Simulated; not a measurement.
Crystal: SnS2 (Berndtite-2T).

```
CELL_PARAMETERS angstrom
3.63900 0.00000 0.00000
-1.81950 3.15147 0.00000
0.00000 0.00000 5.86800
ATOMIC_POSITIONS crystal
Sn 0.00000 0.00000 0.00000
S 0.66667 0.33333 0.75000
S 0.33333 0.66667 0.25000
```

Base run:

* Program: an electronic-structure code
* Functional: LDA
* Potentials or basis: all-electron LAPW, scalar-relativistic
* Cutoff: 219 eV (chosen from the basis error)
* Basis error allowed: 0.002 eV/atom
* k mesh: 8 × 8 × 5
* Occupations: fermi-dirac, width 0.05 eV
* Spin: no spin polarisation

Its results: band gap on the k mesh 1.28 eV, indirect (least direct gap 1.73 eV); pressure -0.7 GPa.

Task: The run is repeated on the same cell with these changes: functional from LDA to PBEsol. What comes out?

Result: Band gap on the k mesh 1.37 eV, indirect (least direct gap 1.87 eV); pressure 1.2 GPa.

PBEsol binds less tightly than LDA, so the same cell stands under more pressure.

Caveats: spin-orbit coupling is left out, which moves the levels of the heavy elements; this functional lacks dispersion, which binds the layers, so the pressure and a relaxed spacing across them are unreliable (some runs).

A k mesh can miss the band edges.

Wall time of the runs with 3 atoms in the input: LDA band structure, 11 s; PBEsol band structure, 12 s. They ran on 2 threads of Arm Neoverse V1. Launch command: `dft run input.yaml --threads 2 --pin off --max-ram 8192MiB --backend cpu --events-out ev --progress --plain --runs-dir out`. This isn't a like-for-like benchmark. The hosts were shared, and the program was a development build.
